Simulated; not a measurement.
Bulk crystal (Ti2O) after relaxation:

```cif
data_structure
_symmetry_space_group_name_H-M 'P-3m1'
_symmetry_Int_Tables_number 164
_cell_length_a 2.9790
_cell_length_b 2.9790
_cell_length_c 4.8053
_cell_angle_alpha 90.000
_cell_angle_beta 90.000
_cell_angle_gamma 120.000
_cell_volume 36.93
loop_
_atom_site_label
_atom_site_type_symbol
_atom_site_symmetry_multiplicity
_atom_site_Wyckoff_symbol
_atom_site_fract_x
_atom_site_fract_y
_atom_site_fract_z
_atom_site_occupancy
Ti1 Ti 2 d 0.66667 0.33333 0.26617 1
O1 O 1 a 0.00000 0.00000 0.00000 1
```

Miller indices refer to the conventional cell of P-3m1 (No. 164), a = 2.979 Å, b = 2.979 Å, c = 4.805 Å, α = 90.00°, β = 90.00°, γ = 120.00°.

The (100) slab of 15 planes, 12.0 Å thick with 15 Å of vacuum as cut; outer planes Ti (top) and O (bottom).

These are results of DFT PBE, scalar-relativistic, plane waves, PAW, not measurements. Settings: cutoff 420 eV, Γ-centred mesh 12×7×1 on the computed 15-atom cell, Gaussian smearing of 0.10 eV; no spin polarisation. A dipole correction removes the field between periodic images along c.

With the atoms at the bulk's places:

```
Surface energy (mean of both faces)   : 2.65 J/m²
Work function                         : 3.68 eV (top), 5.35 eV (bottom)
Dipole of the slab along +c, per cell : 0.13 e·Å
```

(1) What changes when all atoms relax within this surface cell and its symmetry?

Spin polarisation was left out, and a magnetic state may lie lower.

## Answers

(1) The energy falls by 0.479 J/m² a face, and the largest move is 0.21 Å.

```
Surface energy (mean of both faces)   : 2.17 J/m²
Work function                         : 3.69 eV (top), 4.56 eV (bottom)
Dipole of the slab along +c, per cell : 0.07 e·Å
```

```tsv
plane (bottom to top)	atoms	spacing to next, bulk (Å)	relaxed (Å)	change (%)
1	O	0.860	0.728	-15.4
2	Ti	0.860	0.746	-13.3
3	Ti	0.860	0.960	+11.6
4	O	0.860	0.863	+0.3
5	Ti	0.860	0.841	-2.2
6	Ti	0.860	0.863	+0.4
7	O	0.860	0.860	0.0
8	Ti	0.860	0.869	+1.0
9	Ti	0.860	0.855	-0.6
10	O	0.860	0.836	-2.8
11	Ti	0.860	0.894	+4.0
12	Ti	0.860	0.862	+0.2
13	O	0.860	0.809	-5.9
14	Ti	0.860	0.850	-1.2
15	Ti
```

Wall-clock times, where recorded: PBE single point (2 runs, 3 to 15 atoms), 21 to 47 s each on 1 to 2 threads; PBE cell relaxation (3 atoms), 66 s on one thread; PBE relaxation (15 atoms), 7.6 min on 2 threads. They ran on Intel Xeon Platinum 8259CL (Skylake/Cascade Lake) or Intel Xeon Platinum 8375C (Ice Lake). Launch command of the longest: `dft run input.yaml --threads 2 --pin off --max-ram 5120MiB --backend cpu --events-out ev --progress --plain --runs-dir out`. Each time covers all that its run computed. The hosts were shared, so the times are rough. The program was a development build.
